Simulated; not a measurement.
EuFe2As2:

```xyz
5
Lattice="-1.9531 1.9531 6.0624 1.9531 -1.9531 6.0624 1.9531 1.9531 -6.0624" Properties=species:S:1:pos:R:3 pbc="T T T"
Eu    0.0000    0.0000    0.0000
As    0.0000    0.0000    7.7295
As    0.0000    0.0000    4.3952
Fe    0.0000    1.9531    3.0312
Fe    1.9531    0.0000    3.0312
```

* Program: an electronic-structure code
* Task: relaxation of cell and atoms
* Functional: PBEsol
* Dispersion: D3(BJ)
* Potentials or basis: built-in PAW
* Cutoff: 420 eV (not typed: the program's choice for these potentials)
* k mesh: 10 × 10 × 10
* Occupations: fermi-dirac, width 0.05 eV
* Spin: collinear spin, ferromagnetic start
* Starting moments: [7.0, 0.0, 0.0, 3.0, 3.0] μB

At the start: volume 18.50 Å³/atom.

How do energy, volume and symmetry change on relaxing?

It ends after 9 steps and the volume is 15.33 Å³/atom (-17.1 %); space group I4/mmm (No. 139, to 0.05 Å); moment 6.76 μB per cell.

The path:
```tsv
step	energy change (eV)	largest force (eV/Å)	volume (Å³)
1	0.0000	0.9547	92.50
2	-0.5930	0.8366	81.63
3	-0.7226	0.1719	77.76
4	-0.8348	0.5004	76.41
5	-0.8926	0.3891	75.57
6	-0.9076	0.1852	76.55
7	-0.9094	0.0219	76.79
8	-0.9096	0.0004	76.66
9	-0.9053	0.0004	76.66
```

Final structure:
```yaml
crystal:
  lattice:
    - [-1.94877, 1.94877, 5.04634]
    - [1.94877, -1.94877, 5.04634]
    - [1.94877, 1.94877, -5.04634]
  atoms:
    - { symbol: Eu, position: [0.00000, 0.00000, 0.00000] }
    - { symbol: As, position: [0.63510, 0.63510, 0.00000] }
    - { symbol: As, position: [0.36490, 0.36490, 0.00000] }
    - { symbol: Fe, position: [0.75000, 0.25000, 0.50000] }
    - { symbol: Fe, position: [0.25000, 0.75000, 0.50000] }
```

Caveat: the volume moved by over 15 %; the plane-wave basis is chosen anew once the cell has moved, so the energies of steps on either side of that aren't comparable; without U or exact exchange the f levels are misplaced, which can shift volumes; only a ferromagnetic start was run, and an antiferromagnetic order may lie lower in energy; pairwise dispersion overbinds metals, which lowers pressure and volume; the PAW data sets come from PBE, with cores solved anew for the run's functional, which leaves a small shift of forces and pressure.

The PBEsol+D3(BJ) cell relaxation behind this (5 atoms in its input) took 6.7 min on 2 threads of Intel Xeon Platinum 8124M (Skylake/Cascade Lake), with a peak memory of 1.3 GiB. Command: `dft run input.yaml --threads 2 --pin off --max-ram 5632MiB --backend cpu --events-out ev --progress --plain --runs-dir out`. The host was shared, and the program was a development build.
